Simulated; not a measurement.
## GaAs: equation of state with RPBE+D3(BJ)

GaAs:

```
CELL_PARAMETERS angstrom
3.99359 0.00000 0.00000
-1.99680 3.45855 0.00000
0.00000 0.00000 6.58611
ATOMIC_POSITIONS crystal
As 0.66667 0.33333 0.87402
As 0.33333 0.66667 0.37402
Ga 0.66667 0.33333 0.49998
Ga 0.33333 0.66667 0.99998
```

Measurements of this composition are mostly on another form, of space group No. 216.

```yaml
Program: an electronic-structure code
Task: equation of state
Functional: RPBE
Dispersion: D3(BJ)
Potentials_or_basis: built-in PAW
Cutoff: 420 eV
Density_cutoff: 1680 eV
k_mesh: 8 × 8 × 4
Occupations: fermi-dirac, width 0.05 eV
Spin: no spin polarisation
```

```json
{"Equilibrium volume": "20.72 Å³/atom (rough: see the caveat)", "Bulk modulus at fixed shape and positions": "82 GPa (rough)"}
```

Energy against volume, from the lowest point:
```
volume (Å³/atom)  energy (meV/atom)
          21.377               0.00
          21.832               8.82
          22.287              21.45
          22.742              37.44
          23.197              56.42
          23.652              78.04
          24.106             101.97
```

All runs of the series together: 34 s on 2 threads of Arm Neoverse V1 (shared host).

Caveat: the potentials were made for another functional, which shifts forces and pressure; the minimum lies near or beyond the end of the volumes run; the cell was scaled at fixed shape and fractional positions, which overstates the stiffness of a crystal with free parameters, most of all of layers and chains.
